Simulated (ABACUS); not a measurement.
Here is an ABACUS 3.10.1 calculation.

The input INPUT:

```
INPUT_PARAMETERS
suffix              YbP
calculation         cell-relax
basis_type          pw
pseudo_dir          ./
symmetry            1
dft_functional      GGA_X_RPBE+GGA_C_PBE
ecutwfc             50
pseudo_rcut         10
nspin               1
nbands              12
ks_solver           dav
smearing_method     fd
smearing_sigma      0.00367493
scf_thr             1e-08
scf_nmax            100
mixing_type         broyden
mixing_beta         0.7
cal_force           1
cal_stress          1
relax_nmax          60
force_thr_ev        0.02
relax_method        cg
out_stru            1
stress_thr          0.5
kpar                4
```

STRU

```
ATOMIC_SPECIES
Yb 173.0540 Yb.upf
P 30.9738 P.upf

LATTICE_CONSTANT
1.8897261246

LATTICE_VECTORS
0.0000000000 2.7757500000 2.7757500000
2.7757500000 0.0000000000 2.7757500000
2.7757500000 2.7757500000 0.0000000000

ATOMIC_POSITIONS
Cartesian

Yb
0.0
1
2.7757500000 2.7757500000 2.7757500000 1 1 1

P
0.0
1
0.0000000000 0.0000000000 0.0000000000 1 1 1
```

KPT

```
K_POINTS
0
Gamma
6 6 6 0 0 0
```

Potentials or basis: PseudoDojo NC SR 0.4.1 PBE standard, lanthanides 3+ (f in core), plane waves.

Launch:

```bash
$ OMP_NUM_THREADS=1 mpirun -np 4 abacus > log
```

What does it give for the band gap on the k mesh?

None (metal or under the smearing width).

Caveat: the 4f electrons are frozen in the core as for a trivalent ion, so they carry no moment and show no levels, and Eu and Yb are often divalent. Spin-orbit coupling is left out, which matters for the levels of Yb.

Timing: the RPBE cell relaxation behind this (2 atoms in its input) took 4.3 s of wall time on 4 MPI ranks of Intel Xeon 6975P-C (Granite Rapids). The host was shared with other jobs, which can slow a run.
